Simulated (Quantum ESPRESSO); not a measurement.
## In2Au under changes of volume

One of the cells (22.907 Å³/atom); the others are scaled copies at fixed shape and fractional positions:

```xyz
3
Lattice="0.0000 3.2510 3.2510 3.2510 0.0000 3.2510 3.2510 3.2510 0.0000" Properties=species:S:1:pos:R:3 pbc="T T T"
Au    0.0000    0.0000    0.0000
In    4.8765    4.8765    4.8765
In    1.6255    1.6255    1.6255
```

| Item | Value |
| --- | --- |
| Program | Quantum ESPRESSO 7.5 |
| Functional | PBEsol |
| Potentials or basis | GBRV 1.5 PBEsol |
| Cutoff | 762 eV |
| Density cutoff | 6095 eV |
| k mesh | 7 × 7 × 7 |
| Occupations | fermi-dirac, width 0.05 eV |
| Spin | no spin polarisation |

| volume (Å³/atom) | energy over the lowest point (meV/atom) | pressure (GPa) |
| --- | --- | --- |
| 21.532 | ? | ? |
| 21.990 | 17.36 | 4.4 |
| 22.448 | 7.24 | 2.6 |
| 22.907 | 1.80 | 1.1 |
| 23.365 | 0.00 | -0.1 |
| 23.823 | 1.34 | -1.3 |
| 24.281 | 5.81 | -2.4 |

What does the run at 21.532 Å³/atom give?

Energy over the lowest point 33.00 meV/atom; pressure 6.4 GPa.

Worked out: A Birch-Murnaghan fit of order 3 (a polynomial in V^(-2/3)) to the other rows has its minimum at 23.37 Å³/atom with B0 = V·E''(V) = 58 GPa and B' = 6.5. It gives 32.40 meV/atom at 21.532 Å³/atom, against the run's 33.00, and -dE/dV = 6.2 GPa, against 6.4.

Energies are extrapolated to zero smearing.

Cost: 7 timed runs behind this (PBEsol single point; inputs of 3 atoms) needed 29 to 32 s of wall time each (median 31 s), on 2 MPI ranks of Arm Neoverse V2. Launch command: `OMP_NUM_THREADS=1 mpirun -n 2 pw.x -nk 2 -in pw.in > pw.out`. The hosts were shared with other jobs, which can slow a run.
